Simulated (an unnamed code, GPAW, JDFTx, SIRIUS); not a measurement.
**SrFeO3: programs and potentials compared**

```
CELL_PARAMETERS angstrom
3.82881 0.00000 0.00000
0.00000 3.82881 0.00000
0.00000 0.00000 3.82881
ATOMIC_POSITIONS crystal
Sr 0.00000 0.00000 0.00000
Fe 0.50000 0.50000 0.50000
O 0.50000 0.50000 0.00000
O 0.50000 0.00000 0.50000
O 0.00000 0.50000 0.50000
```

The cell is a database's computed one, not the measured one.

Alike in all runs: task single point; functional PBEsol; k mesh 7 × 7 × 7; occupations fermi-dirac, width 0.05 eV; collinear spin, ferromagnetic start; no spin-orbit coupling. Pressure is positive in compression and, in plane waves, holds the error of the finite cutoff.

| program and potentials | plane-wave cutoff (eV) | notes | pressure (GPa) | net moment per atom (μB) |
| --- | --- | --- | --- | --- |
| unnamed code, all-electron LAPW, scalar-relativistic | - | - | -6.19 | 0.67 |
| GPAW, PAW data sets generated for this functional | 800 | 7.2 valence electrons an atom on average | -4.00 | 0.66 |
| SIRIUS, PseudoDojo 0.4.1 PBEsol standard (scalar relativistic) | 1228 | 8.8 valence electrons an atom on average | -4.28 | 0.75 |
| JDFTx, PseudoDojo-SR-PBEsol-0.4.1-standard with smoothed tails | 1225 | 8.8 valence electrons an atom on average | -4.29 | 0.75 |

The pressure spans -6.19 (unnamed code, all-electron LAPW, scalar-relativistic) to -4.00 GPa (GPAW, PAW data sets generated for this functional), with all-electron results at -6.19. The net moment per atom spans 0.66 (GPAW, PAW data sets generated for this functional) to 0.75 μB (JDFTx, PseudoDojo-SR-PBEsol-0.4.1-standard with smoothed tails), with all-electron results at 0.67. The state is the one that the start led to, which needn't be the lowest.

Differences between rows come from potentials, basis sets and numerical settings, since the functional is the same but for its coding. Runs on potential files found faulty are left out.

Wall time with 5 atoms in the input: PBEsol single point in the unnamed code, 20 s on 4 threads. The times give a sense of scale. The hosts were shared, so the times are rough. The unnamed code was a development build.
